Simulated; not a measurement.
Calculated 17O NMR of the central transition for K2NaMoO3F3

Cell: a Materials Project structure (computed, not necessarily an observed phase).

Space group P4_2nm (No. 102); a = 6.0260, c = 8.6731 Å.

```
site  Wyckoff  site symmetry       x       y       z
   K       4b            2..  0.5000  0.0000  0.7583
  Na       2a           2.mm  0.5000  0.5000  0.5054
  Mo       2a           2.mm  0.5000  0.5000  0.0226
  O9       2a           2.mm  0.5000  0.5000  0.2276
 O10       4c            ..m  0.7124  0.2876  0.9808
 F15       4c            ..m  0.2362  0.7638  0.5032
 F16       2a           2.mm  0.5000  0.5000  0.7656
```

One atom of each set is listed.

Method: Kohn–Sham DFT, r2SCAN, plane waves and PAW, scalar-relativistic, 500 eV cutoff, Γ-centred 4×4×3 k-points, Fermi–Dirac smearing 0.02 eV.

17O has I = 5/2 and Q = -25.58 mb (Pyykkö 2018); at 16.4 T its Larmor frequency is ν₀ = 94.7 MHz. Only the quadrupole interaction is simulated: positions count from each site's isotropic chemical shift, and J coupling is left out, as are shift anisotropy and dipolar coupling, which fast spinning averages.

Simulated pattern of one O site (fast magic-angle spinning, Gaussian broadening 0.07 kHz):

```csv
offset (kHz),height
-2.298,0
-2.237,0
-2.176,4
-2.115,8
-2.054,9
-1.992,9
-1.931,9
-1.870,9
-1.809,15
-1.748,24
-1.687,27
-1.625,28
-1.564,29
-1.503,31
-1.442,33
-1.381,36
-1.320,40
-1.258,49
-1.197,90
-1.136,100
-1.075,79
-1.014,72
-0.952,70
-0.891,71
-0.830,77
-0.769,91
-0.708,89
-0.647,70
-0.585,61
-0.524,55
-0.463,51
-0.402,48
-0.341,45
-0.280,42
-0.218,40
-0.157,38
-0.096,33
-0.035,12
0.026,0
0.087,0
```

Problem. Which |C_Q| and η does the pattern imply?

Solution. The pattern spans 2.13 kHz before broadening and its centre of gravity is at -0.918 kHz, which fixes P_Q; the places of the horns and steps fix η. That gives P_Q = 3.81 MHz, |C_Q| = 3.61 MHz and η = 0.58, the values that the calculation gives site O10 (1 Mo at 1.85 Å; also 1 Na at 2.46 Å, 2 K at 2.89 Å). The other sites have |C_Q| = 4.10 MHz. The sign of C_Q can't be read from the pattern.

At this cell the r2SCAN pressure is -6 GPa, so with r2SCAN the cell would shrink if it were relaxed. The entry's cell may itself be off. The largest force is 1.5 eV/Å, so the atoms aren't at the calculated equilibrium and relaxing them would move these values. Without spin–orbit coupling (the program notes it for Mo) the gradients can shift by some per cent, and by up to a factor of two, as the program warns.

The run behind this (20 atoms in its input) took 47 s of wall time on one thread of Intel Xeon 6975P-C (Granite Rapids). Launch command: `dft run input.yaml --threads 1 --pin off --max-ram 2560MiB --backend cpu --events-out ev --progress --plain --runs-dir out`. The host was shared, so the time is rough. The program was a development build.
